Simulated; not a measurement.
Structure relaxation of P₃Ru

All numbers below come from DFT PBE, scalar-relativistic, plane waves, PAW.

The start is a database structure of P₃Ru, space group P-1 (No. 2).

Input of the last, converged step (default PAW datasets):

```yaml
crystal:
  lattice:
    - [5.8910099986, 0.0, 0.0]
    - [1.7600169705, 5.6808046847, 0.0]
    - [2.7378223526, 2.2413812573, 7.2974959603]
  atoms:
    - { symbol: P, position: [0.82960578, 0.08098435, 0.31957732] }
    - { symbol: P, position: [0.17039422, 0.91901565, 0.68042268] }
    - { symbol: P, position: [0.1932231, 0.52781365, 0.44816646] }
    - { symbol: P, position: [0.8067769, 0.47218635, 0.55183354] }
    - { symbol: P, position: [0.33892275, 0.21851316, 0.65782273] }
    - { symbol: P, position: [0.66107725, 0.78148684, 0.34217727] }
    - { symbol: P, position: [0.67755256, 0.66203523, 0.76548839] }
    - { symbol: P, position: [0.32244744, 0.33796477, 0.23451161] }
    - { symbol: P, position: [0.68230457, 0.05159531, 0.94104785] }
    - { symbol: P, position: [0.31769543, 0.94840469, 0.05895215] }
    - { symbol: P, position: [0.1527211, 0.31624897, 0.9145046] }
    - { symbol: P, position: [0.8472789, 0.68375103, 0.0854954] }
    - { symbol: Ru, position: [0.27675808, 0.63392765, 0.95635965] }
    - { symbol: Ru, position: [0.72324192, 0.36607235, 0.04364035] }
    - { symbol: Ru, position: [0.22770096, 0.92974435, 0.37228537] }
    - { symbol: Ru, position: [0.77229904, 0.07025565, 0.62771463] }
basis:
  ecutwfc: 420
kpoints:
  mp_grid: { grid: [6, 6, 4] }
hamiltonian:
  xc: pbe
scf:
  occupations: { method: gaussian, width: 0.02 }
output:
  forces: true
  stress: true
  eigenvalues: true
relax:
  adjacent_minimum: "off"
  f_tol: 0.01
  max_steps: 80
  cell: { stress_tol: 0.05 }
```

Launched as:

```bash
dft run input.yaml --threads 4 --pin off --max-ram 8192MiB --backend cpu --events-out ev --progress --plain --runs-dir out
```

The run took 3.5 min on 4 threads of Arm Neoverse V1, with other jobs on the host, peak memory 1.5 GiB.

End of the output:

```
SCF converged after 8 iterations
Free energy (F): -32591.673411 eV
Harris-Foulkes:  -32591.673411 eV  (|F-HF|=0.00e0)
Internal energy: -32591.673411 eV  (E = F + TS)
E sigma→0 (E₀):  -32591.673411 eV
Fermi energy:    12.486679 eV
--- Per-component energies (eV) ---
  E_band       = -572.923668
  E_kinetic    = 2922.820970
  E_local      = -9606.842803  (includes V_loc(G=0)·N_el)
  E_nonlocal   = 1771.175640
  E_hartree    = 3509.048709
  E_xc         = -1511.098713
  E_vxc        = -1701.404244  (∫ρ·V_xc dr)
  E_paw        = -20674.764389  (= ΣΔE_a)
  E_vpaw       = -976.769977  (= ΣTr[D̂ρ^β])
  E_aug_tail   = -0.000670  (compensation charges beyond the density's cutoff)
  E_ewald      = -9002.012156
  E_smearing   =  0.000000  (= −TS)
  E_closure    = 0.000000  (closes the sum)
  Σ components = -32591.673411   (vs F -32591.673411, Δ=0.00e0)
--- Forces (eV/Å), atoms counted from 1 ---
  atom   1  P     -0.00012432    -0.00194028    -0.00327905
  atom   2  P      0.00012432     0.00194028     0.00327905
  atom   3  P     -0.00297295    -0.00116029     0.00064081
  atom   4  P      0.00297295     0.00116029    -0.00064081
  atom   5  P      0.00258725    -0.00056401    -0.00174234
  atom   6  P     -0.00258725     0.00056401     0.00174234
  atom   7  P      0.00103336     0.00136301    -0.00016113
  atom   8  P     -0.00103336    -0.00136301     0.00016113
  atom   9  P      0.00085524    -0.00017036    -0.00112780
  atom  10  P     -0.00085524     0.00017036     0.00112780
  atom  11  P     -0.00020860     0.00086661    -0.00065545
  atom  12  P      0.00020860    -0.00086661     0.00065545
  atom  13  Ru    -0.00207080     0.00079279     0.00044456
  atom  14  Ru     0.00207080    -0.00079279    -0.00044456
  atom  15  Ru     0.00278716    -0.00145275    -0.00412064
  atom  16  Ru    -0.00278716     0.00145275     0.00412064
  max |Σ_I F_I| component: 0.00e0 eV/Å
--- Stress (GPa, compression-positive) ---
       -0.003930      -0.000521       0.002453
       -0.000521      -0.003136      -0.000097
        0.002453      -0.000097       0.013072
  P = ⅓ Tr σ = 0.0020 GPa (0.020 kbar)
--- Relaxed structure (5 steps of the walk, 5 accepted, 1 SCFs on fresh bases) ---
  F+E_penalty+E_count = -32591.67341099 eV   max|allowed force component| = 4.121e-3 eV/Å   (the final SCF, on the basis selected at the relaxed cell)
  cell:  # Å, volume = 247.3602 Å³
    - [5.919999, 0.008553, -0.002590]
    - [1.776926, 5.703649, -0.004120]
    - [2.751340, 2.249063, 7.326585]
  atoms:
    - { symbol: P, position: [0.829756, 0.082576, 0.318690] }
    - { symbol: P, position: [0.170244, 0.917424, 0.681310] }
    - { symbol: P, position: [0.193254, 0.528888, 0.447841] }
    - { symbol: P, position: [0.806746, 0.471112, 0.552159] }
    - { symbol: P, position: [0.340290, 0.217264, 0.657996] }
    - { symbol: P, position: [0.659710, 0.782736, 0.342004] }
    - { symbol: P, position: [0.677625, 0.663888, 0.765750] }
    - { symbol: P, position: [0.322375, 0.336112, 0.234250] }
    - { symbol: P, position: [0.682220, 0.053472, 0.940560] }
    - { symbol: P, position: [0.317780, 0.946528, 0.059440] }
    - { symbol: P, position: [0.151969, 0.317309, 0.915330] }
    - { symbol: P, position: [0.848031, 0.682691, 0.084670] }
    - { symbol: Ru, position: [0.276966, 0.633655, 0.956206] }
    - { symbol: Ru, position: [0.723034, 0.366345, 0.043794] }
    - { symbol: Ru, position: [0.227473, 0.930456, 0.372130] }
    - { symbol: Ru, position: [0.772527, 0.069544, 0.627870] }
```

Absolute energies hang on the potentials; compare differences alone.

The result has space group P-1 (No. 2). P on Wyckoff site i (2 atoms of the primitive cell) is coordinated by 1 P at 2.23 Å and 3 Ru at 2.38–2.42 Å; P on Wyckoff site i (2 atoms of the primitive cell) is coordinated by 3 P at 2.21–2.24 Å and 1 Ru at 2.30 Å; P on Wyckoff site i (2 atoms of the primitive cell) is coordinated by 3 P at 2.21–2.23 Å and 1 Ru at 2.40 Å; P on Wyckoff site i (2 atoms of the primitive cell) is coordinated by 1 P at 2.23 Å and 3 Ru at 2.36–2.42 Å.

Against the elements it lies at -0.552 eV/atom. The zero of energy is the elements' standard structures at the same level; no fitted shifts are applied.

Symmetry constrained the relaxation, so the result can be a saddle point.